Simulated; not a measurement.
# RbC2N3: field gradients at two levels of theory

Cell: a structure deposited in the COD, its atoms then relaxed with PBE in this cell.

Space group Pbcm (No. 57); a = 8.5609, b = 6.6171, c = 7.6507 Å.

| site | Wyckoff | site symmetry | x | y | z |
| --- | --- | --- | --- | --- | --- |
| Rb | 4c | 2.. | 0.6821 | 0.2500 | 0.0000 |
| C5 | 4d | ..m | 0.3172 | 0.2693 | 0.2500 |
| C9 | 4d | ..m | 0.0660 | 0.1439 | 0.2500 |
| N13 | 4d | ..m | 0.9286 | 0.1424 | 0.2500 |
| N17 | 4d | ..m | 0.2175 | 0.1217 | 0.2500 |
| N21 | 4d | ..m | 0.4203 | 0.3883 | 0.2500 |

One atom of each set is listed.

First run. The numbers come from a DFT calculation (PBE, plane waves and PAW, scalar-relativistic, 420 eV cutoff, Γ-centred 4×4×4 k-points, Fermi–Dirac smearing 0.02 eV).

```tsv
site	V_zz (10²¹ V/m²)	η
Rb	2.41	0.37
C5	-2.56	0.17
C9	-2.24	0.08
N13	-3.96	0.49
N17	7.90	0.39
N21	-3.52	0.58
```

Second run. The same atoms and settings, except that the functional is r2SCAN and the cutoff is 500 eV.

Problem. Given the first result, estimate the second.

Solution. 

```csv
site,V_zz,η,change of V_zz
Rb,2.52,0.44,+0.11
C5,-2.94,0.13,-0.38
C9,-2.62,0.05,-0.38
N13,-3.93,0.50,+0.03
N17,8.13,0.41,+0.23
N21,-3.43,0.59,+0.09
```

The largest change of V_zz is on C5, from -2.56 to -2.94. In per cent, |V_zz| changes by +4 on Rb, +15 to +17 on C, -2 to +3 on N (all sites that start above 0.5).

Without spin–orbit coupling (the program notes it for Rb) the gradients can shift by some per cent, and by up to a factor of two, as the program warns. The database positions were far from equilibrium, so the relaxed structure may not be the compound's real one.
For the second run: The largest force is 0.9 eV/Å, so the atoms aren't at the calculated equilibrium and relaxing them would move these values.

Time and hardware: of two timed runs behind this (inputs of 24 atoms), the shorter needed 3.4 min of wall time and the longer 9.8 min, on one thread of Arm Neoverse V2. Launch command: `dft run input.yaml --threads 1 --pin off --max-ram 3072MiB --backend cpu --events-out ev --progress --plain --runs-dir out`. The hosts were shared, so the times are rough. The program was a development build.
